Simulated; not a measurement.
# GdTiGe (I4/mmm): zero-pressure volume and bulk modulus with revPBE + D4

The task here is to estimate one member of a computed series from the others.

Computed with an electronic-structure code (DFT revPBE + D4 with U = 6 eV on Gd 4f, scalar-relativistic, plane waves, PAW, unless a step's input says otherwise).

2 further runs of the same task are left out: 2 set aside as unsound or not needed. Runs told in other sessions of the task aren't counted.

**The system as given**

Symmetry: I4/mmm, No. 139, tetragonal system. The conventional cell has a = 4.049 Å, b = 4.049 Å, c = 15.580 Å, α = 90.00°, β = 90.00°, γ = 90.00°. Gd (site symmetry 4mm) is surrounded by 5 Ge at 2.99 to 3.18 Å and 4 Ti at 3.41 Å. Ti (site symmetry mmm) is surrounded by 4 Ge at 2.75 Å and 4 Ti at 2.86 Å. Ge (site symmetry 4mm) is surrounded by 4 Ti at 2.75 Å and 4 Gd at 2.99 Å.

Structure file:

```cif
data_structure
_symmetry_space_group_name_H-M 'I4/mmm'
_symmetry_Int_Tables_number 139
_cell_length_a 4.0485
_cell_length_b 4.0485
_cell_length_c 15.5799
_cell_angle_alpha 90.000
_cell_angle_beta 90.000
_cell_angle_gamma 90.000
_cell_volume 255.37
loop_
_atom_site_label
_atom_site_type_symbol
_atom_site_symmetry_multiplicity
_atom_site_Wyckoff_symbol
_atom_site_fract_x
_atom_site_fract_y
_atom_site_fract_z
_atom_site_occupancy
Gd1 Gd 4 e 0.00000 0.00000 0.32417 1
Ti1 Ti 4 c 0.00000 0.50000 0.00000 1
Ge1 Ge 4 e 0.00000 0.00000 0.11974 1
```

An earlier run on this cell at PBE+U (U_eff = 6 eV on Gd 4f) gave 1.46 GPa at 21.280 Å³/atom (8×8×8 mesh), a metal on this mesh, spin moments in the atoms' spheres Gd 7.30; Ti 0.75; Ge -0.05 μB.

The first run:

The input, input.yaml:

```yaml
crystal:
  lattice:
    - [-2.0242696119, 2.0242696119, 7.7899622891]
    - [2.0242696119, -2.0242696119, 7.7899622891]
    - [2.0242696119, 2.0242696119, -7.7899622891]
  atoms:
    - { symbol: Gd, position: [0.324173282, 0.324173282, 0.0], spin: 8.03 }
    - { symbol: Gd, position: [0.675826718, 0.675826718, 0.0], spin: 8.03 }
    - { symbol: Ti, position: [0.5, 0.0, 0.5] }
    - { symbol: Ti, position: [0.0, 0.5, 0.5] }
    - { symbol: Ge, position: [0.1197438794, 0.1197438794, 0.0] }
    - { symbol: Ge, position: [0.8802561206, 0.8802561206, 0.0] }
basis:
  ecutwfc: 420
  ecutrho_ratio: 4
kpoints:
  mp_grid: { grid: [8, 8, 8] }
hamiltonian:
  xc: revpbe
  dispersion: d4
  hubbard: { sites: [{ species: Gd, l: f, u_eff: 6.0 }] }
scf:
  occupations: { method: gaussian, width: 0.05 }
  lower_state_search: "off"
output:
  forces: true
  stress: true
  eigenvalues: true
  populations: true
magnetization:
  spin_polarized: true
relax:
  f_tol: 0.02
  max_steps: 40
  cell: { stress_tol: 0.2, fix: [volume] }
checkpoint:
  read: start.run
  write: ck
  compress: false
  write_wavefunctions: false
  write_every: 100000
```

start.run holds the state of a PBE+U run on this cell.

On the command line:

```bash
dft run input.yaml --threads 8 --pin off --max-ram 12288MiB --backend cpu --events-out ev --progress --plain --runs-dir out
```

Among the steps run: At the given cell; Stepping to 21.195 Å³/atom; Stepping to 21.238 Å³/atom; Volume × 0.98 of the new zero; Volume × 1.02 of the new zero; Volume × 0.96 of the new zero; Volume × 1.04 of the new zero.

One table of the session follows, with a row left open; its other results are not shown here.

It belongs to the step «Energy and pressure against volume». 

```
volume (Å³/atom)  energy (meV/atom)  pressure (GPa)
          20.389               9.63            3.75
          20.813               2.34            1.78
          21.238               0.00           -0.02
          21.663                  ?               ?
          22.088               8.50           -3.09
```

Q: Estimate the row for volume (Å³/atom) = 21.663 from the others.

Worked estimate for «energy (meV/atom)». A straight line through the neighbours (21.238, 0.00) and (22.088, 8.50) gives 0.00 + (8.50 − 0.00) × (21.663 − 21.238) / (22.088 − 21.238) = 4.25; a parabola fitted to 3 rows on both sides gives 2.05.

**Answer.** energy (meV/atom): 2.19; pressure (GPa): -1.63. In «energy (meV/atom)» the line misses by +2.06 and the parabola by -0.14.

Caveats from the session: Warnings in the runs' records: filled band counts differ across k points.

Timing: 8 of the runs behind this (inputs of 6 atoms) took 29 to 77 s of wall time each (median 71 s), on 8 threads of Arm Neoverse V1. For example: PBE+U fixed-volume relaxation, 63 s. The hosts were shared with other jobs. The program was a development build.
